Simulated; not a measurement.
# K2NaBP2 under changes of volume

One of the cells (27.158 Å³/atom); the others are scaled copies at fixed shape and fractional positions:

```
K P Na B
1.0
     6.28070   -2.50155    0.00000
     6.28070    2.50155    0.00000
    -6.21693    0.00000   10.37130
K P Na B
4 4 2 2
Direct
  0.82277 0.82277 0.40844
  0.17723 0.17723 0.59156
  0.98268 0.98268 0.82006
  0.01732 0.01732 0.17994
  0.66407 0.66407 0.08837
  0.33593 0.33593 0.91163
  0.53316 0.53316 0.37411
  0.46684 0.46684 0.62589
  0.70287 0.70287 0.86637
  0.29713 0.29713 0.13363
  0.50000 0.50000 0.50000
  0.50000 0.50000 0.00000
```

```yaml
Program: an electronic-structure code
Functional: PBE
Potentials_or_basis: built-in PAW
Cutoff: "420 eV (not typed: the program's choice for these potentials)"
k_mesh: 6 × 6 × 3
Occupations: fermi-dirac, width 0.05 eV
Spin: no spin polarisation
```

| volume (Å³/atom) | energy over the lowest point (meV/atom) | pressure (GPa) | gap on the mesh (eV) | largest force (eV/Å) |
| --- | --- | --- | --- | --- |
| 25.529 | 18.78 | 3.0 | 1.92 | 1.182 |
| 26.072 | 10.02 | 2.1 | 1.90 | 0.865 |
| 26.615 | ? | ? | ? | ? |
| 27.158 | 0.89 | 0.6 | 1.82 | 0.291 |
| 27.701 | 0.00 | -0.1 | 1.75 | 0.034 |
| 28.244 | 1.26 | -0.7 | 1.69 | 0.269 |
| 28.788 | 4.45 | -1.2 | 1.63 | 0.494 |

Question: What does the run at 26.615 Å³/atom give?

Answer: Energy over the lowest point 4.14 meV/atom; pressure 1.3 GPa; gap on the mesh 1.89 eV; largest force 0.569 eV/Å.

Worked out: A Birch-Murnaghan fit of order 3 (a polynomial in V^(-2/3)) to the other rows has its minimum at 27.65 Å³/atom with B0 = V·E''(V) = 32 GPa and B' = 4.1 at fixed shape and positions, which overstates the stiffness. It gives 4.15 meV/atom at 26.615 Å³/atom, against the run's 4.14, and -dE/dV = 1.3 GPa, against 1.3. A parabola through the other rows of the gap, of slope -2.05 eV per unit of ln V there, gives 1.86 eV, against the run's 1.89.

Energies are extrapolated to zero smearing.

Caveats: odd divisions of the mesh miss points on the zone boundary, where band edges often lie, so the gap on the mesh can be too wide; forces of over 1 eV/Å show positions far from the minimum, so gaps and moduli don't describe the material at rest (some runs).

A mesh can miss the band edges.

Cost: 7 timed runs behind this (PBE single point; inputs of 12 atoms) needed 15 to 23 s of wall time each (median 16 s), on 4 threads of Arm Neoverse N1. Launch command: `dft run input.yaml --threads 4 --pin off --max-ram 11264MiB --backend cpu --events-out ev --progress --plain --runs-dir out`. The hosts were shared, so the times are rough. The program was a development build.
